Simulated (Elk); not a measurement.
Tb: computed DOS

```cif
data_structure
_symmetry_space_group_name_H-M 'Im-3m'
_symmetry_Int_Tables_number 229
_cell_length_a 4.0200
_cell_length_b 4.0200
_cell_length_c 4.0200
_cell_angle_alpha 90.000
_cell_angle_beta 90.000
_cell_angle_gamma 90.000
_cell_volume 64.96
loop_
_atom_site_label
_atom_site_type_symbol
_atom_site_symmetry_multiplicity
_atom_site_Wyckoff_symbol
_atom_site_fract_x
_atom_site_fract_y
_atom_site_fract_z
_atom_site_occupancy
Tb1 Tb 2 a 0.00000 0.00000 0.00000 1
```

The runs use the primitive cell with vectors (-2.010, 2.010, 2.010), (2.010, -2.010, 2.010), (2.010, 2.010, -2.010) Å, to which the k mesh refers.

The cell comes from COD entry 1522529, which wasn't checked; take it as a given geometry.

Where the f shell is localised, expect the real compound to differ from this run without U.

Runs of this kind can end on a higher state of the open shell or of the magnetic order, so this needn't be the ground state of the method.

No spin–orbit coupling, which matters for the heavy atoms here.

Computed with DFT, PBE, all-electron APW+lo, Dirac cores, scalar-relativistic bands in Elk 11.2.3 with local patches.

Numerical set-up: a Γ-centred 10×10×10 k mesh, Fermi–Dirac smearing of 0.0272 eV, R·Kmax = 8 on the mean sphere radius, lmax = 10, spin-polarised from start moments Tb up, ending with a cell moment of 5.81 μB; no run of a second program bears this one out, and levels, gaps and moments can depend on Elk's basis and start.

States per eV and cell, averaged over 0.4 eV, from -5.1 to 3.5 eV, with energies (bin centres) from the Fermi level; empty bins are left out. The partial columns, the largest 3 alone, are parts inside the muffin-tin spheres by angular momentum, or the part between the spheres (interstitial), summed over atoms of an element and both spins.

```tsv
E (eV)	spin-up	spin-down	Tb f	interstitial	Tb d
-5.0	0.00	0.00	0.00	0.00	0.00
-4.7	0.03	0.00	0.00	0.02	0.00
-4.3	3.48	0.02	3.37	0.10	0.00
-3.9	9.45	0.05	9.26	0.19	0.01
-3.5	5.30	0.07	5.15	0.16	0.01
-3.1	0.27	0.09	0.14	0.15	0.01
-2.7	0.18	0.12	0.01	0.20	0.02
-2.3	0.29	0.16	0.00	0.29	0.05
-2.0	0.42	0.25	0.00	0.42	0.12
-1.6	0.54	0.40	0.01	0.57	0.22
-1.2	0.63	0.55	0.02	0.68	0.33
-0.8	0.36	0.72	0.07	0.58	0.33
-0.4	0.36	1.52	1.00	0.51	0.32
0.0	1.01	4.98	4.49	0.83	0.59
0.4	1.24	5.89	5.33	0.94	0.74
0.7	1.09	6.92	5.92	1.07	0.88
1.1	0.66	1.80	0.81	0.79	0.76
1.5	0.34	1.08	0.18	0.57	0.60
1.9	0.14	0.65	0.08	0.29	0.39
2.3	0.24	0.37	0.04	0.22	0.33
2.7	0.48	0.14	0.02	0.23	0.35
3.1	0.61	0.20	0.03	0.28	0.48
3.4	0.75	0.43	0.04	0.38	0.72
```

(1) Which of the resolved shells contributes most within 0.3 eV of the Fermi level?

(2) Where is the centre of the filled Tb f states between -15 eV and the top of the filled states?

Results:

(1) Tb f, with 74 % of all states there; Tb d follows with 10 %.

(2) -3.25 eV from the Fermi level.

Timing: the Elk run behind this took 2 min of wall time on one thread (processor not recorded).
